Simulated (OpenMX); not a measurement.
Runs of OpenMX 3.8.5 on GaAs. The structure is orthorhombic, space group Pmm2 (No. 25). Conventional cell: a = 2.675 Å, b = 5.269 Å, c = 2.822 Å, α = 90.00°, β = 90.00°, γ = 90.00°. Around As (site symmetry mm2) lie 4 As at 2.68 to 2.82 Å and 2 Ga at 2.82 Å. Around Ga (site symmetry mm2) lie 4 Ga at 2.68 to 2.82 Å and 2 As at 2.82 Å. Measurements of this composition are mostly on another form, of space group No. 216.

| level | gap on the mesh (eV) | pressure (GPa) | largest force (eV/Å) |
| --- | --- | --- | --- |
| PBE+D4 | none | -1.8 | 0.02 |
| PBE | none | 1.7 | 0.03 |
| PBE+D3(BJ) | none | (a) | 0.02 |
| PBE+D3 | none | (b) | 0.02 |

Alike in all rows: task single point; potentials or basis OpenMX 2013 PBE set, As7.0-s3p2d2, Ga7.0-s3p2d2, grid cutoff 500 Ry; no spin polarisation; cell as given; k mesh 7 × 5 × 7; smearing fermi-dirac 0.05 eV.

Question: Estimate the missing entries.

Answer: (a) -1.3; (b) -0.2.

Caveats: the basis of atomic orbitals isn't converged, which shifts pressures, moduli and gaps; pairwise dispersion overbinds metals, which lowers pressure and volume (some runs).

A k mesh can miss the band edges, and the runs leave out spin-orbit coupling on As, Ga.

A gap of «none» marks a metal or a gap under the smearing width.

Wall times with 2 atoms in the input: PBE+D3 single point, 94 s; PBE+D4 single point, 95 s; PBE single point, 95 s; PBE+D3(BJ) single point, 95 s. They ran on one thread of Arm Neoverse V1. This isn't a like-for-like benchmark. The hosts were shared with other jobs.
